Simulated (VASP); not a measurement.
InCl:

```
CELL_PARAMETERS angstrom
2.12466 -5.94547 0.00000
2.12466 5.94547 0.00000
0.00000 0.00000 4.36831
ATOMIC_POSITIONS crystal
In 0.39253 0.60746 0.25754
In 0.60746 0.39253 0.75754
Cl 0.15460 0.84540 0.25846
Cl 0.84540 0.15460 0.75846
```

The cell comes from a database or a generator and needn't be the stable form of this composition.

Base run:

```yaml
Program: VASP 6.6.1
Functional: PBEsol
Potentials_or_basis: VASP PAW PBE potentials, release 64 (In_d, Cl)
Cutoff: 520 eV
k_mesh: 10 × 10 × 10
Occupations: gaussian, width 0.02 eV
Spin: no spin polarisation
```

Its results: band gap on the k mesh 0.84 eV, indirect (least direct gap 1.13 eV); pressure 0.0 GPa; largest force 0.005 eV/Å.

The run is repeated on the same cell with these changes: potentials or basis from VASP PAW PBE potentials, release 64 (In_d, Cl) to VASP PAW PBE potentials, release 64 (In_d, Cl_h); cutoff from 520 eV to 900 eV; k mesh from 10 × 10 × 10 to 8 × 8 × 6. What comes out?

Band gap on the k mesh 0.75 eV, indirect (least direct gap 1.10 eV); pressure 0.0 GPa; largest force 0.003 eV/Å.

Caveats: the PAW data sets were made with another functional, which shifts forces and pressure a little; spin-orbit coupling is left out, which moves the levels of the heavy elements.

A k mesh can miss the band edges.

Run times: of two timed runs behind this (PBEsol single point; inputs of 4 atoms), the shorter took 8.3 min of wall time and the longer 10 min, on one MPI rank of AMD EPYC 9R45 (Zen 5). Launch command: `mpirun -np 1 vasp_std > vasp.out`. The hosts were shared with other jobs.
